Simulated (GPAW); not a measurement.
# TiTe2 (P-3m1) in GPAW: notebook

One crystal, TiTe2, is run at these levels: PBEsol; tasks: relaxation of cell and atoms.

All numbers are computed with GPAW 26.7.0; they aren't measurements. Logs are shortened: lines on timing, memory, paths and dates and some standing lists are left out, and cuts for length are marked. The log counts tension as positive stress, the text compression.

### Step 1. Starting point

The structure is trigonal, space group P-3m1 (No. 164). The conventional cell has a = 3.777 Å, b = 3.777 Å, c = 6.498 Å, α = 90.00°, β = 90.00°, γ = 120.00°. Around Te (site symmetry 3m) lie 3 Ti at 2.77 Å. Ti (site symmetry -3m) has 6 Te at 2.77 Å as nearest neighbours.

### Step 2. Relaxation of cell and atoms, PBEsol

File run.py:

```python
from ase import Atoms
from ase.filters import FrechetCellFilter
from ase.io import write
from ase.optimize import BFGS
from gpaw import GPAW, PW, setup_paths

setup_paths.insert(0, '.')

atoms = Atoms(['Te', 'Te', 'Ti'],
              cell=[[3.777, 0.0, 0.0],
                    [-1.8885, 3.2709779501, 0.0],
                    [0.0, 0.0, 6.498]],
              scaled_positions=[[0.3333333333, 0.6666666667, 0.7372],
                                [0.6666666667, 0.3333333333, 0.2628],
                                [0.0, 0.0, 0.0]],
              pbc=True)

calc = GPAW(mode=PW(600),
            xc='PBEsol',
            kpts={'size': (6, 6, 3), 'gamma': True},
            occupations={'name': 'fermi-dirac', 'width': 0.05},
            nbands=24,
            convergence={'density': 1e-05, 'forces': 0.0001},
            maxiter=150,
            txt='gpaw.txt')
atoms.calc = calc
opt = BFGS(FrechetCellFilter(atoms), trajectory='relax.traj', logfile='-')
done = opt.run(fmax=0.02, steps=60)
calc.write('gs.gpw')
write('result.traj', atoms)
print('Converged:', done)
print('Cell:', atoms.cell.cellpar().round(4))
print('Volume:', round(atoms.get_volume(), 4))
print(atoms.get_scaled_positions().round(5))
```

Potentials or basis: PAW data sets generated in the run's folder for this functional, pw.

The run is started by

```console
gpaw-setup -f PBEsol Te Ti
OMP_NUM_THREADS=1 python run.py
```

gpaw.txt:

```text
__  _  _
 | _ |_)|_||  |
 |__||  | ||/\| - 26.7.0

Input parameters:
  mode=PW(ecut=600.0),
  convergence={'density': 1e-05, 'forces': 0.0001},
  kpts=MonkhorstPack(size=(6, 6, 3), gamma=True),
  maxiter=150,
  nbands=24,
  occupations=Occupations(name='fermi-dirac', width=0.05),
  xc=XC(name='PBEsol')

Diagonalizing LCAO Hamiltonian
Converting LCAO to pw mode

        Te

            Te

       Ti

Atoms  # Å, Bohr magnetons
|   | symbol |         x |        y |        z |    initial magnetic moments |
|---|--------|-----------|----------|----------|-----------------------------|
| 0 |     Te | -0.000000 | 2.180652 | 4.790326 | ( 0.0000,  0.0000,  0.0000) |
| 1 |     Te |  1.888500 | 1.090326 | 1.707674 | ( 0.0000,  0.0000,  0.0000) |
| 2 |     Ti |  0.000000 | 0.000000 | 0.000000 | ( 0.0000,  0.0000,  0.0000) |

Unit cell  # Å
| periodic |         x |        y |        z |  lengths |     angles |
|----------|-----------|----------|----------|----------|------------|
|      yes |  3.777000 | 0.000000 | 0.000000 | 3.777000 |  90.000000 |
|      yes | -1.888500 | 3.270978 | 0.000000 | 3.777000 |  90.000000 |
|      yes |  0.000000 | 0.000000 | 6.498000 | 6.498000 | 120.000000 |

Number of symmetries: 12
Symmetry operations  # r_c * U_cc + t_c -> r_c
|    | kind |            matrix            |
|----|------|------------------------------|
|  0 |  σ   |  1, 1, 0,  0,-1, 0,  0, 0, 1 |
|  1 |  S6  |  1, 1, 0, -1, 0, 0,  0, 0,-1 |
|  2 |  E   |  1, 0, 0,  0, 1, 0,  0, 0, 1 |
|  3 |  C2  |  1, 0, 0, -1,-1, 0,  0, 0,-1 |
|  4 |  C2  |  0, 1, 0,  1, 0, 0,  0, 0,-1 |
|  5 |  C3  |  0, 1, 0, -1,-1, 0,  0, 0, 1 |
|  6 |  S6  |  0,-1, 0,  1, 1, 0,  0, 0,-1 |
|  7 |  σ   |  0,-1, 0, -1, 0, 0,  0, 0, 1 |
|  8 |  σ   | -1, 0, 0,  1, 1, 0,  0, 0, 1 |
|  9 |  i   | -1, 0, 0,  0,-1, 0,  0, 0,-1 |
| 10 |  C3  | -1,-1, 0,  1, 0, 0,  0, 0, 1 |
| 11 |  C2  | -1,-1, 0,  0, 1, 0,  0, 0,-1 |
[... 212 lines left out ...]
            Te

       Ti

Atoms  # Å, Bohr magnetons
|   | symbol |         x |        y |         z |    initial magnetic moments |
|---|--------|-----------|----------|-----------|-----------------------------|
| 0 |     Te | -0.000000 | 2.175932 |  4.782469 | ( 0.0000,  0.0000,  0.0000) |
| 1 |     Te |  1.884412 | 1.087966 |  1.701155 | ( 0.0000,  0.0000,  0.0000) |
| 2 |     Ti |  0.000000 | 0.000000 | -0.000000 | ( 0.0000,  0.0000,  0.0000) |

Unit cell  # Å
| periodic |         x |         y |         z |  lengths |     angles |
|----------|-----------|-----------|-----------|----------|------------|
|      yes |  3.768825 |  0.000000 | -0.000000 | 3.768825 |  90.000000 |
|      yes | -1.884412 |  3.263898 | -0.000000 | 3.768825 |  90.000000 |
|      yes | -0.000000 | -0.000000 |  6.483624 | 6.483624 | 120.000000 |
[... 202 lines left out ...]
|         15 |         9.716 |     0.000 |
|         16 |         9.716 |     0.000 |
|        ... |               |           |
|         23 |        17.101 |     0.000 |

No gap
No difference between direct/indirect transitions

Stress tensor  # eV/Ang^3
|         x |         y |         z |
|-----------|-----------|-----------|
|  0.014234 | -0.000000 |  0.000000 |
| -0.000000 |  0.014234 | -0.000000 |
|  0.000000 | -0.000000 |  0.013944 |

Forces  # eV/Ang
|        x |        y |        z |
|----------|----------|----------|
| -0.00000 |  0.00000 |  0.11404 |  # Te   0
|  0.00000 | -0.00000 | -0.11404 |  # Te   1
|  0.00000 |  0.00000 |  0.00000 |  # Ti   2
[... 9 lines left out ...]
Atoms  # Å, Bohr magnetons
|   | symbol |         x |         y |         z |    initial magnetic moments |
|---|--------|-----------|-----------|-----------|-----------------------------|
| 0 |     Te | -0.000000 |  2.156243 |  4.748224 | ( 0.0000,  0.0000,  0.0000) |
| 1 |     Te |  1.867361 |  1.078121 |  1.677849 | ( 0.0000,  0.0000,  0.0000) |
| 2 |     Ti | -0.000000 | -0.000000 | -0.000000 | ( 0.0000,  0.0000,  0.0000) |

Unit cell  # Å
| periodic |         x |        y |         z |  lengths |     angles |
|----------|-----------|----------|-----------|----------|------------|
|      yes |  3.734722 | 0.000000 | -0.000000 | 3.734722 |  90.000000 |
|      yes | -1.867361 | 3.234364 |  0.000000 | 3.734722 |  90.000000 |
|      yes | -0.000000 | 0.000000 |  6.426074 | 6.426074 | 120.000000 |

Number of symmetries: 12
Symmetry operations  # r_c * U_cc + t_c -> r_c
|    | kind |            matrix            |
|----|------|------------------------------|
|  0 |  σ   |  1, 1, 0,  0,-1, 0,  0, 0, 1 |
|  1 |  S6  |  1, 1, 0, -1, 0, 0,  0, 0,-1 |
|  2 |  E   |  1, 0, 0,  0, 1, 0,  0, 0, 1 |
|  3 |  C2  |  1, 0, 0, -1,-1, 0,  0, 0,-1 |
|  4 |  C2  |  0, 1, 0,  1, 0, 0,  0, 0,-1 |
|  5 |  C3  |  0, 1, 0, -1,-1, 0,  0, 0, 1 |
|  6 |  S6  |  0,-1, 0,  1, 1, 0,  0, 0,-1 |
|  7 |  σ   |  0,-1, 0, -1, 0, 0,  0, 0, 1 |
|  8 |  σ   | -1, 0, 0,  1, 1, 0,  0, 0, 1 |
|  9 |  i   | -1, 0, 0,  0,-1, 0,  0, 0,-1 |
| 10 |  C3  | -1,-1, 0,  1, 0, 0,  0, 0, 1 |
| 11 |  C2  | -1,-1, 0,  0, 1, 0,  0, 0,-1 |
[... 185 lines left out ...]
|         15 |        10.182 |     0.000 |
|         16 |        10.182 |     0.000 |
|        ... |               |           |
|         23 |        17.562 |     0.000 |

No gap
No difference between direct/indirect transitions

Stress tensor  # eV/Ang^3
|        x |        y |         z |
|----------|----------|-----------|
| 0.002193 | 0.000000 |  0.000000 |
| 0.000000 | 0.002193 |  0.000000 |
| 0.000000 | 0.000000 | -0.000282 |

Forces  # eV/Ang
|        x |        y |        z |
|----------|----------|----------|
| -0.00000 |  0.00000 | -0.19863 |  # Te   0
|  0.00000 | -0.00000 |  0.19863 |  # Te   1
|  0.00000 |  0.00000 |  0.00000 |  # Ti   2
[... 232 lines left out ...]
Stress tensor  # eV/Ang^3
|        x |        y |        z |
|----------|----------|----------|
| 0.002084 | 0.000000 | 0.000000 |
| 0.000000 | 0.002084 | 0.000000 |
| 0.000000 | 0.000000 | 0.000120 |

Forces  # eV/Ang
|        x |       y |        z |
|----------|---------|----------|
| -0.00000 | 0.00000 | -0.18353 |  # Te   0
|  0.00000 | 0.00000 |  0.18353 |  # Te   1
| -0.00000 | 0.00000 |  0.00000 |  # Ti   2

Interpolating wave functions to new cell

        Te

            Te

       Ti

Atoms  # Å, Bohr magnetons
|   | symbol |         x |         y |         z |    initial magnetic moments |
|---|--------|-----------|-----------|-----------|-----------------------------|
| 0 |     Te | -0.000000 |  2.136905 |  4.687537 | ( 0.0000,  0.0000,  0.0000) |
| 1 |     Te |  1.850614 |  1.068453 |  1.706888 | ( 0.0000,  0.0000,  0.0000) |
| 2 |     Ti | -0.000000 | -0.000000 | -0.000000 | ( 0.0000,  0.0000,  0.0000) |

Unit cell  # Å
| periodic |         x |         y |        z |  lengths |     angles |
|----------|-----------|-----------|----------|----------|------------|
|      yes |  3.701229 | -0.000000 | 0.000000 | 3.701229 |  90.000000 |
|      yes | -1.850614 |  3.205358 | 0.000000 | 3.701229 |  90.000000 |
|      yes | -0.000000 |  0.000000 | 6.394425 | 6.394425 | 120.000000 |

Number of symmetries: 12
Symmetry operations  # r_c * U_cc + t_c -> r_c
|    | kind |            matrix            |
|----|------|------------------------------|
|  0 |  σ   |  1, 1, 0,  0,-1, 0,  0, 0, 1 |
|  1 |  S6  |  1, 1, 0, -1, 0, 0,  0, 0,-1 |
|  2 |  E   |  1, 0, 0,  0, 1, 0,  0, 0, 1 |
|  3 |  C2  |  1, 0, 0, -1,-1, 0,  0, 0,-1 |
|  4 |  C2  |  0, 1, 0,  1, 0, 0,  0, 0,-1 |
|  5 |  C3  |  0, 1, 0, -1,-1, 0,  0, 0, 1 |
|  6 |  S6  |  0,-1, 0,  1, 1, 0,  0, 0,-1 |
|  7 |  σ   |  0,-1, 0, -1, 0, 0,  0, 0, 1 |
|  8 |  σ   | -1, 0, 0,  1, 1, 0,  0, 0, 1 |
|  9 |  i   | -1, 0, 0,  0,-1, 0,  0, 0,-1 |
| 10 |  C3  | -1,-1, 0,  1, 0, 0,  0, 0, 1 |
| 11 |  C2  | -1,-1, 0,  0, 1, 0,  0, 0,-1 |
[... 194 lines left out ...]
Stress tensor  # eV/Ang^3
|         x |         y |        z |
|-----------|-----------|----------|
| -0.001705 |  0.000000 | 0.000000 |
| -0.000000 | -0.001705 | 0.000000 |
|  0.000000 |  0.000000 | 0.003215 |

Forces  # eV/Ang
|       x |        y |        z |
|---------|----------|----------|
| 0.00000 |  0.00000 | -0.01010 |  # Te   0
| 0.00000 |  0.00000 |  0.01010 |  # Te   1
| 0.00000 | -0.00000 |  0.00000 |  # Ti   2

Interpolating wave functions to new cell

        Te

            Te

       Ti
[... 222 lines left out ...]
Stress tensor  # eV/Ang^3
|         x |         y |        z |
|-----------|-----------|----------|
| -0.001423 |  0.000000 | 0.000000 |
|  0.000000 | -0.001423 | 0.000000 |
|  0.000000 |  0.000000 | 0.003200 |

Forces  # eV/Ang
|       x |        y |        z |
|---------|----------|----------|
| 0.00000 |  0.00000 | -0.00988 |  # Te   0
| 0.00000 | -0.00000 |  0.00988 |  # Te   1
| 0.00000 |  0.00000 |  0.00000 |  # Ti   2

Interpolating wave functions to new cell

        Te

            Te

       Ti

Atoms  # Å, Bohr magnetons
|   | symbol |         x |         y |         z |    initial magnetic moments |
|---|--------|-----------|-----------|-----------|-----------------------------|
| 0 |     Te | -0.000000 |  2.144256 |  4.659423 | ( 0.0000,  0.0000,  0.0000) |
| 1 |     Te |  1.856980 |  1.072128 |  1.700717 | ( 0.0000,  0.0000,  0.0000) |
| 2 |     Ti | -0.000000 | -0.000000 | -0.000000 | ( 0.0000,  0.0000,  0.0000) |

Unit cell  # Å
| periodic |         x |        y |         z |  lengths |     angles |
|----------|-----------|----------|-----------|----------|------------|
|      yes |  3.713960 | 0.000000 | -0.000000 | 3.713960 |  90.000000 |
|      yes | -1.856980 | 3.216384 |  0.000000 | 3.713960 |  90.000000 |
|      yes | -0.000000 | 0.000000 |  6.360141 | 6.360141 | 120.000000 |

Number of symmetries: 12
Symmetry operations  # r_c * U_cc + t_c -> r_c
|    | kind |            matrix            |
|----|------|------------------------------|
|  0 |  σ   |  1, 1, 0,  0,-1, 0,  0, 0, 1 |
|  1 |  S6  |  1, 1, 0, -1, 0, 0,  0, 0,-1 |
|  2 |  E   |  1, 0, 0,  0, 1, 0,  0, 0, 1 |
|  3 |  C2  |  1, 0, 0, -1,-1, 0,  0, 0,-1 |
|  4 |  C2  |  0, 1, 0,  1, 0, 0,  0, 0,-1 |
|  5 |  C3  |  0, 1, 0, -1,-1, 0,  0, 0, 1 |
|  6 |  S6  |  0,-1, 0,  1, 1, 0,  0, 0,-1 |
|  7 |  σ   |  0,-1, 0, -1, 0, 0,  0, 0, 1 |
|  8 |  σ   | -1, 0, 0,  1, 1, 0,  0, 0, 1 |
|  9 |  i   | -1, 0, 0,  0,-1, 0,  0, 0,-1 |
| 10 |  C3  | -1,-1, 0,  1, 0, 0,  0, 0, 1 |
| 11 |  C2  | -1,-1, 0,  0, 1, 0,  0, 0,-1 |
[... 185 lines left out ...]
|         15 |        10.383 |     0.000 |
|         16 |        10.383 |     0.000 |
|        ... |               |           |
|         23 |        17.873 |     0.000 |

No gap
No difference between direct/indirect transitions

Stress tensor  # eV/Ang^3
|        x |         y |         z |
|----------|-----------|-----------|
| 0.000559 |  0.000000 |  0.000000 |
| 0.000000 |  0.000559 | -0.000000 |
| 0.000000 | -0.000000 |  0.001936 |

Forces  # eV/Ang
|        x |        y |        z |
|----------|----------|----------|
| -0.00000 | -0.00000 | -0.00428 |  # Te   0
|  0.00000 |  0.00000 |  0.00428 |  # Te   1
| -0.00000 |  0.00000 |  0.00000 |  # Ti   2
[... 224 lines left out ...]
|         15 |        10.404 |     0.000 |
|         16 |        10.404 |     0.000 |
|        ... |               |           |
|         23 |        17.912 |     0.000 |

No gap
No difference between direct/indirect transitions

Stress tensor  # eV/Ang^3
|        x |         y |         z |
|----------|-----------|-----------|
| 0.000622 |  0.000000 |  0.000000 |
| 0.000000 |  0.000622 | -0.000000 |
| 0.000000 | -0.000000 |  0.000678 |

Forces  # eV/Ang
|        x |        y |        z |
|----------|----------|----------|
| -0.00000 |  0.00000 | -0.00018 |  # Te   0
|  0.00000 | -0.00000 |  0.00018 |  # Te   1
|  0.00000 |  0.00000 |  0.00000 |  # Ti   2

# Writing to gs.gpw (mode='')
```

Run time: 2.3 min. Hardware: 1 thread of Arm Neoverse V2, shared host; peak memory 0.24 GiB.

What came out:

```
Free energy                            : -16.5210 eV
Relaxed volume                         : 25.26 Å³/atom
Relaxed cell                           : a = 3.716 Å, b = 3.716 Å, c = 6.337 Å, α = 90.00°, β = 90.00°, γ = 120.00°
Space group after relaxing (to 0.05 Å) : P-3m1 (No. 164)
Energy gained by relaxing              : 10.2 meV/atom
Ionic steps                            : 8
Pressure after relaxing                : -0.1 GPa
Band gap on the k mesh                 : none (metal or under the smearing width)
```

The path:
| step | energy change (eV) | largest force (eV/Å) | pressure (GPa) | volume (Å³) |
| --- | --- | --- | --- | --- |
| 1 | 0.0000 | 0.1923 | -2.74 | 80.28 |
| 2 | -0.0086 | 0.1140 | -2.27 | 79.76 |
| 3 | -0.0228 | 0.1986 | -0.22 | 77.62 |
| 4 | -0.0237 | 0.1835 | -0.23 | 77.53 |
| 5 | -0.0289 | 0.0101 | 0.01 | 75.86 |
| 6 | -0.0291 | 0.0099 | -0.02 | 75.90 |
| 7 | -0.0306 | 0.0043 | -0.16 | 75.98 |
| 8 | -0.0307 | 0.0002 | -0.10 | 75.77 |

Final structure:
```
Te Ti
1.0
     3.71557    0.00000    0.00000
    -1.85778    3.21778    0.00000
     0.00000    0.00000    6.33730
Te Ti
2 1
Direct
  0.33333 0.66667 0.73191
  0.66667 0.33333 0.26809
  0.00000 0.00000 0.00000
```

Levels at points of the mesh, in eV from the Fermi level:
```tsv
k point	band 10	band 11	band 12	band 13	band 14	band 15
(0.00, 0.00, 0.00)	0.33	0.46	0.46	0.82	1.25	1.25
(0.50, 0.50, 0.00)	-2.50	-1.73	-1.19	0.02	1.30	1.64
```

Caveat: the real-space grid changes only in steps as the cell moves; this functional lacks dispersion, which binds the layers, so the pressure and a relaxed spacing across them are unreliable. The run has no spin-orbit coupling, so splittings on Te are missing.

### Step 3. Relaxation of cell and atoms, PBEsol, target pressure 2 GPa, at which the enthalpy is minimised

Changes to run.py since step 2:

```diff
@@ -4,2 +4,3 @@
 from ase.optimize import BFGS
+from ase.units import GPa
 from gpaw import GPAW, PW, setup_paths
@@ -26,3 +27,3 @@
 atoms.calc = calc
-opt = BFGS(FrechetCellFilter(atoms), trajectory='relax.traj', logfile='-')
+opt = BFGS(FrechetCellFilter(atoms, scalar_pressure=2 * GPa), trajectory='relax.traj', logfile='-')
 done = opt.run(fmax=0.02, steps=60)
```

Potentials or basis: PAW data sets generated in the run's folder for this functional, pw.

The run is started by

```console
gpaw-setup -f PBEsol Te Ti
OMP_NUM_THREADS=1 python run.py
```

Wall time 2.5 min (1 thread of Arm Neoverse V2, shared host); peak memory 0.26 GiB.

Results (log left out):

* Free energy: -16.5001 eV
* Relaxed volume: 24.20 Å³/atom
* Relaxed cell: a = 3.671 Å, b = 3.671 Å, c = 6.220 Å, α = 90.00°, β = 90.00°, γ = 120.00°
* Space group after relaxing (to 0.05 Å): P-3m1 (No. 164)
* Energy change on relaxing (the enthalpy is what falls): -3.2 meV/atom
* Ionic steps: 9
* Pressure after relaxing: 1.9 GPa
* Largest force after relaxing: 0.005 eV/Å
* Band gap on the k mesh: none (metal or under the smearing width)

Forces on the atoms (eV/Å):
```
Te   0.000  0.000 -0.005
Te   0.000  0.000  0.005
Ti   0.000  0.000  0.000
```

The path:
| step | energy change (eV) | largest force (eV/Å) | pressure (GPa) | volume (Å³) |
| --- | --- | --- | --- | --- |
| 1 | 0.0000 | 0.1923 | -2.74 | 80.28 |
| 2 | -0.0132 | 0.0744 | -1.97 | 79.38 |
| 3 | -0.0104 | 0.4547 | 1.88 | 75.36 |
| 4 | -0.0135 | 0.4097 | 1.79 | 75.22 |
| 5 | -0.0033 | 0.0015 | 2.06 | 72.52 |
| 6 | -0.0057 | 0.0081 | 1.99 | 72.65 |
| 7 | -0.0119 | 0.0221 | 1.79 | 72.94 |
| 8 | -0.0127 | 0.0195 | 1.78 | 72.88 |
| 9 | -0.0095 | 0.0053 | 1.92 | 72.61 |

Final structure:
```
Te Ti
1.0
     3.67143    0.00000    0.00000
    -1.83572    3.17955    0.00000
     0.00000    0.00000    6.22029
Te Ti
2 1
Direct
  0.33333 0.66667 0.72622
  0.66667 0.33333 0.27378
  0.00000 0.00000 0.00000
```

Levels at points of the mesh, in eV from the Fermi level:
| k point | band 9 | band 10 | band 11 | band 12 | band 13 | band 14 | band 15 | band 16 |
| --- | --- | --- | --- | --- | --- | --- | --- | --- |
| (0.00, 0.00, 0.00) | -1.64 | 0.30 | 0.51 | 0.51 | 1.04 | 1.38 | 1.38 | 3.23 |
| (0.50, 0.50, 0.00) | -3.03 | -2.57 | -1.71 | -1.25 | 0.00 | 1.40 | 1.76 | 2.56 |

Caveat: the real-space grid changes only in steps as the cell moves; this functional lacks dispersion, which binds the layers, so the pressure and a relaxed spacing across them are unreliable.

### Step 4. Relaxation of cell and atoms, PBEsol, target pressure 5 GPa, at which the enthalpy is minimised

Changes to run.py since step 3:

```diff
@@ -27,3 +27,3 @@
 atoms.calc = calc
-opt = BFGS(FrechetCellFilter(atoms, scalar_pressure=2 * GPa), trajectory='relax.traj', logfile='-')
+opt = BFGS(FrechetCellFilter(atoms, scalar_pressure=5 * GPa), trajectory='relax.traj', logfile='-')
 done = opt.run(fmax=0.02, steps=60)
```

The run is started by

```console
gpaw-setup -f PBEsol Te Ti
OMP_NUM_THREADS=1 python run.py
```

Wall time 2.9 min (1 thread of Arm Neoverse V2, shared host); peak memory 0.26 GiB.

Results (log left out):

- Free energy: -16.4201 eV
- Relaxed volume: 23.02 Å³/atom
- Relaxed cell: a = 3.611 Å, b = 3.611 Å, c = 6.115 Å, α = 90.00°, β = 90.00°, γ = 120.00°
- Space group after relaxing (to 0.05 Å): P-3m1 (No. 164)
- Energy change on relaxing (the enthalpy is what falls): +23.9 meV/atom
- Ionic steps: 11
- Pressure after relaxing: 5.0 GPa
- Band gap on the k mesh: none (metal or under the smearing width)

Forces in eV/Å, atoms in the order of the input:
```
Te   0.000  0.000 -0.002
Te   0.000  0.000  0.002
Ti   0.000  0.000  0.000
```

The path:
| step | energy change (eV) | largest force (eV/Å) | pressure (GPa) | volume (Å³) |
| --- | --- | --- | --- | --- |
| 1 | 0.0000 | 0.1923 | -2.74 | 80.28 |
| 2 | -0.0188 | 0.0140 | -1.52 | 78.81 |
| 3 | 0.0576 | 0.8384 | 5.33 | 72.21 |
| 4 | 0.0432 | 0.7206 | 4.91 | 72.18 |
| 5 | 0.0613 | 0.0118 | 4.54 | 69.57 |
| 6 | 0.0755 | 0.0088 | 4.92 | 69.10 |
| 7 | 0.0804 | 0.0005 | 5.12 | 68.93 |
| 8 | 0.0861 | 0.0184 | 5.43 | 68.69 |
| 9 | 0.0832 | 0.0221 | 5.42 | 68.73 |
| 10 | 0.0752 | 0.0112 | 5.17 | 68.95 |
| 11 | 0.0716 | 0.0021 | 5.02 | 69.06 |

Final structure:
```
Te Ti
1.0
     3.61133    0.00000    0.00000
    -1.80567    3.12751    0.00000
     0.00000    0.00000    6.11493
Te Ti
2 1
Direct
  0.33333 0.66667 0.72032
  0.66667 0.33333 0.27968
  0.00000 0.00000 0.00000
```

Levels at points of the mesh, in eV from the Fermi level:
| k point | band 10 | band 11 | band 12 | band 13 | band 14 | band 15 |
| --- | --- | --- | --- | --- | --- | --- |
| (0.00, 0.00, 0.00) | 0.24 | 0.56 | 0.56 | 1.26 | 1.57 | 1.57 |
| (0.50, 0.50, 0.00) | -2.66 | -1.68 | -1.32 | -0.03 | 1.53 | 1.90 |

Caveat: the real-space grid changes only in steps as the cell moves; this functional lacks dispersion, which binds the layers, so the pressure and a relaxed spacing across them are unreliable.

(Continued in part 2 of 2.)
